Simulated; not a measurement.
The geometry is COD entry 1511312, unchecked; take it as a test cell.

ScBRh3: DFT, PBE, PAW with the program's default frozen-core files, scalar-relativistic.

```yaml
crystal:
  lattice:
    - [4.078, 0.0, 0.0]
    - [0.0, 4.078, 0.0]
    - [0.0, 0.0, 4.078]
  atoms:
    - { symbol: Sc, position: [0.0, 0.0, 0.0] }
    - { symbol: B, position: [0.5, 0.5, 0.5] }
    - { symbol: Rh, position: [0.0, 0.5, 0.5] }
    - { symbol: Rh, position: [0.5, 0.0, 0.5] }
    - { symbol: Rh, position: [0.5, 0.5, 0.0] }
kpoints:
  mp_grid: { grid: [8, 8, 8] }
  band_path:
    path:
      - [0.0, 0.0, 0.0]
      - [0.0, 0.5, 0.0]
      - [0.5, 0.5, 0.0]
      - [0.0, 0.0, 0.0]
      - [0.5, 0.5, 0.5]
      - [0.0, 0.5, 0.0]
      - [0.5, 0.5, 0.5]
      - [0.5, 0.5, 0.0]
    npoints: 8
scf:
  occupations: { method: fermi_dirac, width: 0.05 }
hamiltonian:
  xc: pbe
  pseudopotentials: { kind: paw }
output:
  forces: true
  stress: true
  eigenvalues: true
  efg: { contact_densities: true }
  populations: true
  bader: true
  dos: { projected: true, de: 0.2, e_range: [-14, 8] }
```

Output:

```
Rh: output.efg is read without spin–orbit coupling, which moves field gradients at and beside such atoms by some per cent and up to a factor of two; PAW files take it under magnetization.noncollinear and magnetization.spin_orbit
Engine: dft
Pseudopotentials: kind: paw
Pseudopotential: Sc, paw, valence charge 11, recommended cutoff 420 eV (normal)
Pseudopotential: B, paw, valence charge 3, recommended cutoff 420 eV (normal)
Pseudopotential: Rh, paw, valence charge 17, recommended cutoff 420 eV (normal)
Functional definition: PBE
  parameter kappa = 0.804
  parameter beta = 0.06672455060314922
  exchange = pbe_x(kappa = kappa, mu = beta*pi^2/3)
  correlation = pbe_c(beta = beta)
Crystal: 5 atoms, lattice volume = 67.817 Å³
Basis set: ecut = 420 eV, 1357 PW (Γ), exchange–correlation on 60×60×60 points (8 copies of the dense FFT grid, shifted against one another)
Bands: 39, of which v1, the nominal top of the filled ones, is band 33 counted from 1 (32 counted from 0)
Symmetry: 48 space group operations
Space group: Pm-3m (ITA 221), of the structure as read, at distance tolerance 4.1e-5 Å
k-points: 35 of 512
Non-local potential: Sc, projectors of the file, l = 0: 3, l = 1: 2, l = 2: 3, l = 3: 1
Non-local potential: B, projectors of the file, l = 0: 2, l = 1: 2, l = 2: 1
Non-local potential: Rh, projectors of the file, l = 0: 3, l = 1: 2, l = 2: 2, l = 3: 1
PAW form: soft (Blöchl's): semilocal exchange-correlation on the pseudo side does not see the compensation charge
PAW one-centre angular grid: Sc, 590 points (default); XC on 64 Gauss nodes
PAW one-centre angular grid: B, 110 points (default); XC on 64 Gauss nodes
PAW one-centre angular grid: Rh, 590 points (default); XC on 64 Gauss nodes
Initial density: superposition of atomic densities (neutral atoms: chi_scale 0, normalization atom), corrected by the library's trained network
Initial wavefunctions: pseudopotential atomic-orbital guess
Functional: x = pbe(κ = 0.804, μ = 0.2195149727645171), c = pbe(β = 0.06672455060314922)
SCF iter   1: F=—  HF=-21504.152977 eV  |F-HF|=—  |Δ(HF+E_count)|=         —  Δρ=3.36e-3  dr2=7.69e-3  ethr=1.77e-3  ⟨swp⟩=5.6  Hψ=4602  notcnv=0
preconditioner: auto → Kerker (q_TF=auto, 2.709 Å⁻¹)  [metal: Δε(μ)=0.032 eV  Ē_g=9.224 eV  σ=0.050 eV  W_gap=0.16  n_scr=26 (ndim 8)  ℏωp=28.2 eV  f_vac=0.000  D(μ)=3.65/eV (n_scr^D=32)]
SCF iter   2: F=—  HF=-21504.154393 eV  |F-HF|=—  |Δ(HF+E_count)|=   1.42e-3  Δρ=1.89e-3  dr2=3.16e-3  ethr=1.18e-5  ⟨swp⟩=1.8  Hψ=1946  notcnv=0  defer=2
SCF iter   3: F=—  HF=-21504.154218 eV  |F-HF|=—  |Δ(HF+E_count)|=   1.75e-4  Δρ=3.43e-4  dr2=1.14e-4  ethr=4.86e-6  ⟨swp⟩=2.0  Hψ=1653  notcnv=0  defer=2
SCF iter   4: F=—  HF=-21504.154189 eV  |F-HF|=—  |Δ(HF+E_count)|=   2.86e-5  Δρ=1.15e-4  dr2=8.43e-6  ethr=1.76e-7  ⟨swp⟩=2.0  Hψ=1739  notcnv=0  defer=2
SCF iter   5: F=—  HF=-21504.154199 eV  |F-HF|=—  |Δ(HF+E_count)|=   1.01e-5  Δρ=2.72e-5  dr2=1.85e-7  ethr=1.30e-8  ⟨swp⟩=2.0  Hψ=1819  notcnv=0  defer=2
SCF iter   6: F=-21504.154200 eV  HF=-21504.154200 eV  |F-HF|=9.82e-11  |Δ(HF+E_count)|=   1.15e-7  Δρ=5.31e-6  dr2=1.03e-8  ethr=1.54e-10  ⟨swp⟩=7.1  Hψ=4932  notcnv=0
SCF 1 converged in 6 iterations: F = -21504.154200 eV  dr2 = 1.03e-8
  greatest PAW one-centre occupation: 1.000 electrons in one spin orbital (limit 2), on the Rh atom at site 2 (counted from 0), in its partial waves of l = 0
NSCF: frozen V_eff on 57 k-points
SCF converged after 6 iterations
Free energy (F): -21504.154200 eV
Harris-Foulkes:  -21504.154200 eV  (|F-HF|=9.82e-11)
Internal energy: -21504.124779 eV  (E = F + TS)
E sigma→0 (E₀):  -21504.139489 eV
Entropy (-TS):   -0.029421 eV (-5.884 meV/atom)
Fermi energy:    17.825731 eV
--- Per-component energies (eV) ---
  E_band       = -515.639357
  E_kinetic    = 2037.764568
  E_local      = -6272.041971  (includes V_loc(G=0)·N_el)
  E_nonlocal   = 1157.070577
  E_hartree    = 2251.352779
  E_xc         = -806.128596
  E_vxc        = -1008.262583  (∫ρ·V_xc dr)
  E_paw        = -11795.295872  (= ΣΔE_a)
  E_vpaw       = -932.879775  (= ΣTr[D̂ρ^β])
  E_aug_tail   = 0.002704  (compensation charges beyond the density's cutoff)
  E_ewald      = -8076.848967
  E_smearing   = -0.029421  (= −TS)
  E_closure    = -0.000000  (closes the sum)
  Σ components = -21504.154200   (vs F -21504.154200, Δ=0.00e0)
--- Forces (eV/Å), atoms counted from 1 ---
  atom   1  Sc    -0.00000000     0.00000000    -0.00000000
  atom   2  B      0.00000000    -0.00000000    -0.00000000
  atom   3  Rh     0.00000000    -0.00000000    -0.00000000
  atom   4  Rh     0.00000000    -0.00000000     0.00000000
  atom   5  Rh     0.00000000     0.00000000     0.00000000
  max |Σ_I F_I| component: 1.03e-28 eV/Å
--- Stress (GPa, compression-positive) ---
        6.163971      -0.000000       0.000000
        0.000000       6.163971       0.000000
        0.000000      -0.000000       6.163971
  P = ⅓ Tr σ = 6.1640 GPa (61.640 kbar)
--- PAW observables at the nuclei: V_zz in 10²¹ V/m², potentials from the cell's mean, atoms counted from 1 ---
  atom   1  Sc V_zz =    -0.000000   η = 0.0000   by run symmetry: forbidden
            electrostatic potential = -2378.243278 V   contact ρ = 48561.624695 e/Å³
  atom   2  B  V_zz =    +0.000000   η = 0.0000   by run symmetry: forbidden
            electrostatic potential = -335.547566 V   contact ρ = 488.280780 e/Å³
  atom   3  Rh V_zz =    -3.465677   η = 0.0000   by run symmetry: allowed
            electrostatic potential = -7024.907465 V   contact ρ = 789880.938681 e/Å³
  atom   4  Rh V_zz =    -3.465677   η = 0.0000   by run symmetry: allowed
            electrostatic potential = -7024.907465 V   contact ρ = 789880.938681 e/Å³
  atom   5  Rh V_zz =    -3.465677   η = 0.0000   by run symmetry: allowed
            electrostatic potential = -7024.907465 V   contact ρ = 789880.938681 e/Å³
--- Band table (eV; the first three rows and the last of 35) ---
  k-point 0: bands = ["-60.5347", "-60.4865", "-60.4865", "-31.4829", "-28.7965", "-28.7965", "-28.7965", "-28.2483", "-28.2483", "-28.2483", "-28.2415", "-28.2415", "-28.2415", "-10.0899", "-10.0899", "-10.0899", "7.2619", "12.1163", "13.1858", "13.1858", "13.1858", "13.5037", "13.5037", "15.9743", "15.9743", "15.9743", "16.4663", "16.4663", "17.0368", "17.0368", "17.0368", "18.1623", "18.1623", "18.1623", "18.1627", "20.7596", "20.7596", "21.7287", "21.7287"]
  k-point 1: bands = ["-60.5330", "-60.4881", "-60.4864", "-31.4834", "-28.7942", "-28.7942", "-28.7918", "-28.2524", "-28.2494", "-28.2494", "-28.2427", "-28.2427", "-28.2419", "-10.0948", "-10.0906", "-10.0906", "7.3908", "12.2568", "13.2385", "13.2485", "13.2485", "13.5693", "13.6343", "15.4749", "15.8911", "15.9468", "15.9468", "16.4752", "16.6199", "16.6199", "17.3854", "18.0433", "18.1626", "18.6563", "18.6563", "20.6974", "20.8420", "21.4453", "21.4453"]
  k-point 2: bands = ["-60.5285", "-60.4926", "-60.4864", "-31.4844", "-28.7886", "-28.7886", "-28.7804", "-28.2627", "-28.2537", "-28.2537", "-28.2441", "-28.2441", "-28.2428", "-10.1067", "-10.0923", "-10.0923", "7.7468", "12.6426", "13.3803", "13.4339", "13.4339", "13.6985", "13.9971", "14.1489", "15.5633", "15.5633", "15.6767", "16.3814", "16.3814", "16.4896", "17.1327", "17.7041", "18.1634", "19.3151", "19.3151", "20.5462", "20.8479", "20.9757", "20.9757"]
  k-point 34: bands = ["-60.5025", "-60.5025", "-60.5025", "-31.4803", "-29.0011", "-28.6415", "-28.6415", "-28.3701", "-28.3701", "-28.3701", "-28.1566", "-28.1566", "-28.1566", "-10.1056", "-10.1056", "-10.1056", "10.9514", "10.9514", "10.9514", "11.9297", "13.4595", "14.8305", "14.8305", "14.8305", "15.2264", "15.2264", "15.2264", "16.5483", "16.5483", "17.9850", "17.9850", "17.9850", "18.6541", "18.6541", "18.6541", "19.9114", "19.9114", "19.9114", "21.3617"]
--- Löwdin populations: 5 sites ---
  site symbol       q [e]
     0     Sc     10.4411
     1      B      3.7513
     2     Rh     16.8229
     3     Rh     16.8229
     4     Rh     16.8229
  spilling = 0.005213 (of n_electrons = 65.000000)
--- Bader charges: 5 sites ---
  site symbol  charge [e]  shift [e]
     0     Sc      1.6046     0.0005
     1      B     -0.0105     0.0139
     2     Rh     -0.5314     0.0048
     3     Rh     -0.5314     0.0048
     4     Rh     -0.5314     0.0048
  estimated error of the sums over rays = 4.4e-4 e
```

populations.tsv:

```
# site	symbol	l	j	q
# orbitals = lowdin
# n_electrons = 65.000000
# spilling = 0.005213
0	Sc	0_3S	-	1.960515
0	Sc	0_4S	-	0.745087
0	Sc	1_3P	-	5.991711
0	Sc	2_3D	-	1.743798
1	B	0_2S	-	1.088828
1	B	1_2P	-	2.662517
2	Rh	0_4S	-	1.977261
2	Rh	0_5S	-	0.607333
2	Rh	1_4P	-	5.978661
2	Rh	2_4D	-	8.259635
3	Rh	0_4S	-	1.977261
3	Rh	0_5S	-	0.607333
3	Rh	1_4P	-	5.978661
3	Rh	2_4D	-	8.259635
4	Rh	0_4S	-	1.977261
4	Rh	0_5S	-	0.607333
4	Rh	1_4P	-	5.978661
4	Rh	2_4D	-	8.259635
```

bader_charges.tsv:

```
# site	symbol	x_ang	y_ang	z_ang	partial_charge_e	electrons	volume_ang3	relative_density_drop	shared_charge_e	partial_wave_shift_e
# quadrature_error_electrons = 4.4e-4
0	Sc	0.0000	0.0000	0.0000	1.60463	19.39537	10.36	-	1.60463	0.00048
1	B	2.0390	2.0390	2.0390	-0.01054	5.01054	5.89	-	-0.01054	0.01385
2	Rh	0.0000	2.0390	2.0390	-0.53136	45.53136	17.19	-	-0.53136	0.00478
3	Rh	2.0390	0.0000	2.0390	-0.53137	45.53137	17.19	-	-0.53137	0.00478
4	Rh	2.0390	2.0390	0.0000	-0.53137	45.53137	17.19	-	-0.53137	0.00478
```

Spin polarisation is left out, and whether a magnetic state lies lower isn't shown here.

Time and hardware: the run behind this (5 atoms in its input) took 19 s on 2 threads (processor not recorded). The program was a development build.
